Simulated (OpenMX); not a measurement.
ZrOs:

```
Os Zr
1.0
     3.26300    0.00000    0.00000
     0.00000    3.26300    0.00000
     0.00000    0.00000    3.26300
Os Zr
1 1
Direct
  0.00000 0.00000 0.00000
  0.50000 0.50000 0.50000
```

```yaml
Program: OpenMX 3.8.5
Task: single point
Functional: PBE
Potentials_or_basis: OpenMX 2013 PBE set, Os7.0-s3p2d2f1, Zr7.0-s3p2d2, grid cutoff 400 Ry
k_mesh: 9 × 9 × 9
Occupations: fermi-dirac, width 0.05 eV
Spin: no spin polarisation
```

On this cell: pressure 6.6 GPa; largest force zero by symmetry; band gap on the k mesh none (metal or under the smearing width).

The same run follows on a disturbed copy (atoms moved at random, drawn with an rms of 0.05 Å):

```
Os Zr
1.0
     3.26300    0.00000    0.00000
     0.00000    3.26300    0.00000
     0.00000    0.00000    3.26300
Os Zr
1 1
Direct
  0.00429 0.00288 0.99555
  0.49590 0.51690 0.50488
```

What does the disturbed cell give?

The energy (extrapolated to zero smearing) moves by +8.8 meV/atom; pressure 6.8 GPa; largest force 0.572 eV/Å; band gap on the k mesh none (metal or under the smearing width).

Forces in eV/Å, atoms in the order of the input:
```
Os  -0.257  0.423  0.287
Zr   0.253 -0.426 -0.282
```

Caveats: the basis of atomic orbitals isn't converged, which shifts pressures, moduli and gaps.

Timing: of two timed runs behind this (PBE single point; inputs of 2 atoms), the shorter needed 6.8 min of wall time and the longer 7.7 min, on one thread of Intel Xeon at 2.7 GHz. Launch command: `openmx ZrOs.dat -nt 1 > ZrOs.std`. The hosts were shared with other jobs.
